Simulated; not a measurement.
## BaSi2, space group P6/mmm: a phonon calculation by linear response, step by step

With the program, Python API.

Contents of `basi2.xyz`:
```text
3
Lattice="4.39 0.0 0.0 -2.195 3.80185152 0.0 0.0 0.0 4.83" Properties=species:S:1:pos:R:3 pbc="T T T"
Ba    0.00000000    0.00000000    0.00000000
Si   -0.00000000    2.53456768    2.41500000
Si    2.19500000    1.26728384    2.41500000
```

Run as a notebook:

```python
from pathlib import Path

import dft as az
import numpy as np
```

```python
system = az.Crystal.from_extxyz("basi2.xyz")
```

```python
calculation = (
    system.calculation()
    .occupations("gaussian", width=0.05)
    .functional("pbesol")
    .scf(tolerance=1e-10)
    .kpoints(8, 8, 6)
    .phonons("dfpt")
)
out = calculation.run(threads=1, runs_dir="runs")
ph = out.phonons
```

    DeckWarning: basis.ecutwfc = 420 eV, auto-derived from the records' recommended cutoffs: set by Ba (normal level)

```python
print("Gamma modes (1/cm):", " ".join(f"{w:.1f}" for w in ph.gamma_omega_inv_cm))
print("in meV:", " ".join(f"{w * 0.1239842:.2f}" for w in ph.gamma_omega_inv_cm))
```

    Gamma modes (1/cm): 0.0 0.0 0.0 120.0 134.1 134.1 154.0 288.6 288.6
    in meV: 0.00 0.00 0.00 14.88 16.63 16.63 19.10 35.79 35.79

The cell isn't relaxed first, so the values belong to this volume. The mesh is modest for a metal, so energies can be off by several to tens of meV an atom and pressures by half a GPa or more; differences at equal mesh fare better. The starting cell is as deposited in a crystallographic database; the results hold for this polymorph, which needn't be the stable one. Warnings are shown shortened and without file and line. The structure is taken as given; imaginary modes can come from an unrelaxed or unstable start. Phonons of metals also depend on mesh and smearing. Timing: 26 s on 1 thread of Intel(R) Xeon(R) 6975P-C (Granite Rapids), with other jobs on the host, peak memory 0.74 GiB.
